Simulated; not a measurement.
Before relaxation, 1 aniline a cell, donor, over a bridge S-S site (MoS2, R3m (No. 160), (0 0 1) face):

```
CELL_PARAMETERS angstrom
9.45885 0.00000 0.00000
-4.72942 8.19160 0.00000
0.00000 0.00000 26.97823
ATOMIC_POSITIONS crystal
S 0.44444 0.22222 0.29654
S 0.44444 0.55556 0.29654
S 0.44444 0.88889 0.29654
S 0.77778 0.22222 0.29654
S 0.77778 0.55556 0.29654
S 0.77778 0.88889 0.29654
S 0.11111 0.22222 0.29654
S 0.11111 0.55556 0.29654
S 0.11111 0.88889 0.29654
Mo 0.22222 0.11111 0.35466
Mo 0.22222 0.44444 0.35466
Mo 0.22222 0.77778 0.35466
Mo 0.55556 0.11111 0.35466
Mo 0.55556 0.44444 0.35466
Mo 0.55556 0.77778 0.35466
Mo 0.88889 0.11111 0.35466
Mo 0.88889 0.44444 0.35466
Mo 0.88889 0.77778 0.35466
S 0.44444 0.22222 0.41278
S 0.44444 0.55556 0.41278
S 0.44444 0.88889 0.41278
S 0.77778 0.22222 0.41278
S 0.77778 0.55556 0.41278
S 0.77778 0.88889 0.41278
S 0.11111 0.22222 0.41278
S 0.11111 0.55556 0.41278
S 0.11111 0.88889 0.41278
N 0.47288 0.16139 0.51043
C 0.47288 0.16139 0.56344
C 0.43446 0.01839 0.58962
C 0.43451 0.01859 0.64147
C 0.47288 0.16139 0.66738
C 0.51124 0.30419 0.64147
C 0.51129 0.30437 0.58962
H 0.50131 0.26721 0.49062
H 0.44444 0.05556 0.49062
H 0.40458 0.90717 0.56990
H 0.40482 0.90808 0.66155
H 0.47288 0.16139 0.70750
H 0.54093 0.41468 0.66155
H 0.54117 0.41559 0.56990
```

All numbers below come from an electronic-structure code, DFT PBE+D3(BJ), scalar-relativistic, plane waves, PAW. Cutoff 420 eV; k points 2×2×1 on the computed 41-atom cell (Γ-centred); Gaussian smearing, width 0.05 eV; no spin polarisation. A dipole correction removes the field between periodic images along c.

Atoms 1, 2, 3, 4, 5, 6, 7, 8, 9 (counted from 1) are held. The cell is fixed. Force threshold 0.04 eV/Å.

```csv
step,E − E_final (eV),largest force (eV/Å)
1,0.836,1.726
2,0.592,1.048
3,0.522,0.459
4,0.496,0.056
5,0.492,0.083
6,0.484,0.180
7,0.470,0.341
8,0.456,0.757
9,0.448,0.416
10,0.439,0.060
11,0.437,0.012
12,0.436,0.084
13,0.434,0.106
14,0.433,0.060
15,0.432,0.033
16,0.432,0.058
17,0.431,0.055
18,0.430,0.057
19,0.428,0.100
20,0.426,0.144
21,0.425,0.102
22,0.421,0.140
23,0.419,0.171
24,0.416,0.155
25,0.412,0.148
26,0.407,0.166
27,0.402,0.126
28,0.397,0.129
29,0.391,0.233
30,0.384,0.121
```

Question: What is the final structure?

Answer:
```
CELL_PARAMETERS angstrom
9.45885 0.00000 0.00000
-4.72942 8.19160 0.00000
0.00000 0.00000 26.97823
ATOMIC_POSITIONS crystal
S 0.44444 0.22222 0.29654
S 0.44444 0.55556 0.29654
S 0.44444 0.88889 0.29654
S 0.77778 0.22222 0.29654
S 0.77778 0.55556 0.29654
S 0.77778 0.88889 0.29654
S 0.11111 0.22222 0.29654
S 0.11111 0.55556 0.29654
S 0.11111 0.88889 0.29654
Mo 0.22218 0.11108 0.35462
Mo 0.22223 0.44446 0.35462
Mo 0.22226 0.77780 0.35472
Mo 0.55560 0.11125 0.35476
Mo 0.55549 0.44443 0.35457
Mo 0.55554 0.77776 0.35472
Mo 0.88894 0.11110 0.35462
Mo 0.88894 0.44443 0.35456
Mo 0.88882 0.77767 0.35468
S 0.44427 0.22243 0.41273
S 0.44433 0.55529 0.41278
S 0.44461 0.88917 0.41291
S 0.77816 0.22241 0.41271
S 0.77747 0.55496 0.41239
S 0.77787 0.88889 0.41285
S 0.11115 0.22226 0.41281
S 0.11098 0.55532 0.41277
S 0.11099 0.88888 0.41284
N 0.59819 0.19379 0.52394
C 0.68197 0.36275 0.52691
C 0.85379 0.45138 0.52697
C 0.93730 0.62138 0.52771
C 0.85279 0.70738 0.52824
C 0.68230 0.61991 0.52774
C 0.59729 0.44991 0.52702
H 0.47921 0.13475 0.53413
H 0.65940 0.13584 0.53393
H 0.92141 0.38586 0.52586
H 0.07038 0.68723 0.52705
H 0.91868 0.84031 0.52807
H 0.61390 0.68459 0.52718
H 0.46414 0.38321 0.52597
```

The end is the local minimum or symmetric point that this start leads to.

Cost: 1 run of about 3.8 core-hours, on Arm Neoverse V1 (shared hosts).